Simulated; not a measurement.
**TlS: a single-point run**

Wanted: a converged single-point run for TlS, and a check of what comes out. The structure is shown as the input types it.

Method: DFT, r2SCAN, all-electron LAPW, scalar-relativistic.

1 further run of the same task is left out (it didn't finish).

### Step 1. The structure to begin with

Symmetry: R-3m, No. 166, trigonal system. Conventional cell: a = 4.003 Å, b = 4.003 Å, c = 21.911 Å, α = 90.00°, β = 90.00°, γ = 120.00°. Tl (site symmetry -3m) is surrounded by 6 S at 2.75 Å. Tl (site symmetry -3m) has 6 S at 3.16 Å as nearest neighbours. S (site symmetry 3m) has 6 Tl at 2.75 to 3.16 Å as nearest neighbours.

Structure file:

```cif
data_structure
_symmetry_space_group_name_H-M 'P 1'
_symmetry_Int_Tables_number 1
_cell_length_a 7.6604
_cell_length_b 7.6604
_cell_length_c 7.6604
_cell_angle_alpha 30.289
_cell_angle_beta 30.289
_cell_angle_gamma 30.289
_cell_volume 101.34
loop_
_atom_site_label
_atom_site_type_symbol
_atom_site_fract_x
_atom_site_fract_y
_atom_site_fract_z
_atom_site_occupancy
Tl1 Tl 0.00000 0.00000 0.00000 1
Tl2 Tl 0.50000 0.50000 0.50000 1
S1 S 0.73510 0.73510 0.73510 1
S2 S 0.26490 0.26490 0.26490 1
```

### Step 2. Running it

input.yaml reads:

```yaml
crystal:
  lattice:
    - [2.0013342501, 1.155470868, 7.3035166733]
    - [-2.0013342501, 1.155470868, 7.3035166733]
    - [0.0, -2.3109417361, 7.3035166733]
  atoms:
    - { symbol: Tl, position: [0.0, 0.0, 0.0] }
    - { symbol: Tl, position: [0.5, 0.5, 0.5] }
    - { symbol: S, position: [0.73510346, 0.73510346, 0.73510346] }
    - { symbol: S, position: [0.26489654, 0.26489654, 0.26489654] }
kpoints:
  mp_grid: { grid: [11, 11, 11] }
  band_path:
    path:
      - [0.0, 0.0, 0.0]
      - [0.5, 0.5, 0.5]
      - [0.8166469317, 0.1833530683, 0.5]
      - [0.5, -0.1833530683, 0.1833530683]
      - [0.5, 0.0, 0.0]
      - [0.0, 0.0, 0.0]
      - [0.3416765341, -0.3416765341, 0.0]
      - [0.6583234659, 0.0, 0.3416765341]
      - [0.5, 0.0, 0.5]
    npoints: 14
scf:
  occupations: { method: methfessel_paxton, width: 1.0 }
  max_iter: 60
hamiltonian:
  xc: r2scan
  pseudopotentials: { kind: all_electron, lapw: { basis_error: 0.001 } }
output:
  forces: true
  stress: true
  eigenvalues: true
  populations: true
```

On the command line:

```console
$ dft run input.yaml --threads 1 --pin off --max-ram 4096MiB --backend cpu --events-out ev --progress --plain --runs-dir out
```

Q: Will this input give a usable result? If not, why, and what should change?

The program finished normally. Convergence says nothing about whether the input makes sense.

The suspect setting: scf.occupations.method is methfessel_paxton; scf.occupations.width is 1.0. A smearing this wide moves electrons out of filled levels into empty ones.

The test: set scf.occupations.method to fermi_dirac and scf.occupations.width to 0.03.

Cost: of two timed runs behind this (inputs of 4 atoms), the shorter needed 1.8 min of wall time and the longer 1.9 min, on one thread of Intel Xeon 6975P-C (Granite Rapids). The hosts were shared, so the times are rough. The program was a development build.
